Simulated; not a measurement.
SiO2, 12 atoms in the cell. Symmetry: P6_322, No. 182, hexagonal system. Conventional cell: a = 5.069 Å, b = 5.069 Å, c = 8.558 Å, α = 90.00°, β = 90.00°, γ = 120.00°. Si (site symmetry 3) is surrounded by 4 O at 1.60 to 1.61 Å. Around O (site symmetry 2) lie 2 Si at 1.61 Å. O (site symmetry 32) has 2 Si at 1.60 Å as nearest neighbours. The cell comes from a database or a generator and needn't be the stable form of this composition.

* Program: an electronic-structure code
* Task: projected density of states
* Functional: LDA
* Potentials or basis: built-in PAW
* Cutoff: 420 eV (not typed: the program's choice for these potentials)
* k mesh: 6 × 6 × 3
* Occupations: fermi-dirac, width 0.05 eV
* Spin: no spin polarisation

Potentials or basis: built-in PAW.

Launch:

```sh
$ dft run input.yaml --threads 4 --pin off --max-ram 11264MiB --backend cpu --events-out ev --progress --plain --runs-dir out
```

Hardware: 4 threads of Arm Neoverse V1, with other jobs on the host.

How long does it take, and how much memory?

Wall time 20 s on 4 threads of Arm Neoverse V1, on a shared host, peak memory 0.73 GiB. Counts: scf iterations 7, plane waves 3755, k points 14, bands 62.
